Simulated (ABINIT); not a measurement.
Runs of ABINIT 10.8.3 (patched build) on NbB2. The structure is hexagonal, space group P6/mmm (No. 191). Conventional cell: a = 3.086 Å, b = 3.086 Å, c = 3.306 Å, α = 90.00°, β = 90.00°, γ = 120.00°. Nb (site symmetry 6/mmm) has 12 B at 2.43 Å as nearest neighbours. B (site symmetry -6m2) has 3 B at 1.78 Å as nearest neighbours. 

| task | potentials or basis | cell | k mesh | cutoff (eV) | bands in the sums | broadening (eV) | scissor shift (eV) | tensor components | cutoff smearing ecutsm (Ha) | gap on the mesh (eV) | pressure (GPa) |
| --- | --- | --- | --- | --- | --- | --- | --- | --- | --- | --- | --- |
| single point | PseudoDojo NC SR LDA v0.4.1 standard | as given | 8 × 8 × 6 | 952 | - | - | - | - | - | none | - |
| phonons | JTH PAW LDA v2.0 | cell relaxed at zero pressure by an earlier run | 8 × 8 × 6, shifted | 435 | - | - | - | - | 0.5 | - | -0.5 |
| single point | JTH PAW LDA v2.0 | cell relaxed | 8 × 8 × 6 | 435 | - | - | - | - | - | none | (a) |
| relaxation of cell and atoms | JTH PAW LDA v2.0 | relaxed | 8 × 8 × 6 | 435 | - | - | - | - | 0.5 | none | 0.0 |

Alike in all rows: level LDA; no spin polarisation; smearing fermi-dirac 0.05 eV.

Q: Fill in the values left out.

A: (a) -0.6.

Caveats: the atomic spheres overlap (some runs); the mesh is coarse for a metal's response (some runs).

A k mesh can miss the band edges, and the runs leave out spin-orbit coupling on Nb.

A gap of «none» marks a metal or a gap under the smearing width.

Wall-clock times: LDA cell relaxation (3 atoms), 16 s on 4 MPI ranks; LDA single point (2 runs, 3 atoms), 3.2 to 28 s each on 1 to 4 threads or MPI ranks; LDA phonon run, 23 s on 4 MPI ranks. They ran on AMD EPYC 7R43 (Zen 3) or Intel Xeon Platinum 8488C (Sapphire Rapids). Launch command of the longest: `abinit run.abi > log 2>&1`. This isn't a like-for-like benchmark. The hosts were shared, so the times are rough.
